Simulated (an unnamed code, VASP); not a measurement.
## GaAgSe2: VASP beside the unnamed code

The input INCAR:

```
SYSTEM = GaAgSe2
PREC     = Accurate       ! precision mode
ENCUT    = 520            ! plane-wave cutoff, eV
EDIFF    = 1E-7           ! SCF threshold, eV
ISMEAR   = -1             ! smearing method
SIGMA    = 0.05           ! smearing width, eV
LREAL    = .FALSE.        ! projectors in reciprocal space
LASPH    = .TRUE.         ! aspherical terms in the spheres
NELM     = 100            ! most SCF steps
ALGO     = Normal         ! electronic algorithm
ISIF     = 2              ! what is computed and relaxed
LWAVE    = .FALSE.        ! write WAVECAR
LCHARG   = .FALSE.        ! write CHGCAR
GGA      = PE             ! functional
NBANDS   = 46             ! bands
```

The input KPOINTS:

```
Automatic mesh
0
G
  6 6 6
  0 0 0
```

The input POSCAR:

```
GaAgSe2
1.0
   -2.9960500000      2.9960500000      5.4415000000
    2.9960500000     -2.9960500000      5.4415000000
    2.9960500000      2.9960500000     -5.4415000000
Ag Se Ga
2 4 2
Direct
    0.7494270000      0.2541990000      0.4944300000
    0.0065460000      0.0012260000      0.0028330000
    0.1719140000      0.6280070000      0.0439240000
    0.8629430000      0.8289830000      0.4471820000
    0.5795780000      0.1363170000      0.9638950000
    0.3748450000      0.4166140000      0.5353260000
    0.2593900000      0.7562500000      0.5079470000
    0.4987670000      0.4947150000     -0.0064210000
```

input.yaml

```yaml
crystal:
  lattice:
    - [-2.99605, 2.99605, 5.4415]
    - [2.99605, -2.99605, 5.4415]
    - [2.99605, 2.99605, -5.4415]
  atoms:
    - { symbol: Ag, position: [0.749427, 0.254199, 0.49443] }
    - { symbol: Ag, position: [0.006546, 0.001226, 0.002833] }
    - { symbol: Se, position: [0.171914, 0.628007, 0.043924] }
    - { symbol: Se, position: [0.862943, 0.828983, 0.447182] }
    - { symbol: Se, position: [0.579578, 0.136317, 0.963895] }
    - { symbol: Se, position: [0.374845, 0.416614, 0.535326] }
    - { symbol: Ga, position: [0.25939, 0.75625, 0.507947] }
    - { symbol: Ga, position: [0.498767, 0.494715, -0.006421] }
hamiltonian:
  xc: pbe
  pseudopotentials: { kind: paw }
kpoints:
  mp_grid: { grid: [6, 6, 6] }
scf:
  occupations: { method: fermi_dirac, width: 0.05 }
output:
  forces: true
  stress: true
  eigenvalues: true
```

Change from the starting cell: atoms moved at random, drawn with an rms of 0.05 Å.

Alike in both runs: task single point; functional PBE; k mesh 6 × 6 × 6; occupations fermi-dirac, width 0.05 eV; no spin polarisation.

|  | VASP | unnamed code |
| --- | --- | --- |
| version | VASP 6.6.1 | unnamed code |
| potentials or method | VASP PAW PBE potentials, release 64 (Ag, Se, Ga_d) | unnamed-code PAW |
| plane-wave cutoff (eV) | 520 | 420 |
| valence electrons in the cell | 72 | 128 |

|  | VASP | unnamed code | unnamed code less VASP |
| --- | --- | --- | --- |
| gap on the k mesh at the Fermi level (eV) | 0.60 | 0.60 | -0.003 |
| least direct gap on the mesh (eV) | 0.60 | 0.60 | -0.003 |
| pressure (GPa) | 4.0 | 3.9 | -0.07 |
| largest component of the traceless stress (GPa) | 1.04 | 1.04 | -0.002 |
| rms of the force components (eV/Å) | 0.478 | 0.473 | -0.0046 |

Atom by atom the forces differ by 0.006 eV/Å (rms over components). The two sets of potentials don't hold the same shells in valence.

Run times:

|  | VASP | unnamed code |
| --- | --- | --- |
| wall time | not given | 37 s |
| run on | 1 core | 4 threads |
| processor | Intel Xeon Platinum 8259CL (Skylake/Cascade Lake) | Arm Neoverse V1 |
| launch command | `mpirun -np 1 vasp_std > vasp.out` | `dft run input.yaml --threads 4 --pin off --max-ram 10240MiB --backend cpu --events-out ev --progress --plain --runs-dir out` |

Each time is that of a single run on a shared host, so it is rough. A time includes anything else that the run computed. The unnamed code was a development build.
